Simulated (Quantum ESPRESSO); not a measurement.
TiPbO3: zone-centre phonons under several settings

```xyz
5
Lattice="3.8796 0.0000 0.0000 0.0000 3.8796 0.0000 0.0000 0.0000 4.2859" Properties=species:S:1:pos:R:3 pbc="T T T"
Pb    0.0000    0.0000    0.5297
Ti    1.9398    1.9398    2.4966
O     1.9398    1.9398    4.2678
O     1.9398    0.0000    2.1179
O     0.0000    1.9398    2.1179
```

The cell is a database's computed one.

All runs used Quantum ESPRESSO 7.5; potentials PseudoDojo 0.4.1 SR PBE standard; k mesh 4 × 4 × 4, shifted; no spin polarisation; cutoff 1143 eV; occupations smeared at first, fixed for the response.

```csv
level,geometry,volume (Å³/atom),pressure (GPa),lowest optical mode without the field (cm⁻¹),highest optical mode without the field (cm⁻¹),sum of the Born charges (e)
rev-vdW-DF2,relaxed cell,12.83,0.0,93,647,0.01
WC,relaxed cell,12.50,0.0,88,633,0.02
WC,"given cell, atoms relaxed",12.90,-1.9,94,674,0.01
rev-vdW-DF2,"given cell, atoms relaxed",12.90,0.3,97,663,0.01
rPW86PBE+rVV10,relaxed cell,13.41,0.0,101,677,0.01
PBE+D2,relaxed cell,?,0.0,?,?,?
PBE+D3(BJ),relaxed cell,12.85,0.0,96,667,0.01
AM05,relaxed cell,13.10,0.0,98,720,0.00
AM05,"given cell, atoms relaxed",12.90,-0.9,94,685,0.01
```

**Question.** What stands in the row left open?

**Answer.** Volume 13.32 Å³/atom; lowest optical mode without the field 100 cm⁻¹; highest optical mode without the field 715 cm⁻¹; sum of the Born charges 0.00 e.

Caveats: the potentials were made for another functional, which shifts forces and pressure (some runs).

Time and hardware: 9 timed runs behind this took 13 to 32 min of wall time each (median 16 min), on one thread of various AMD EPYC, Arm Neoverse and Intel Xeon processors. Of these: AM05 phonon run (2 runs), 13 to 16 min each; PBE+D2 phonon run, 15 min; WC phonon run (2 runs), 16 to 18 min each; rev-vdW-DF2 phonon run (2 runs), 24 to 32 min each. The times give a sense of scale, and aren't a controlled comparison. The hosts were shared with other jobs, which can slow a run.
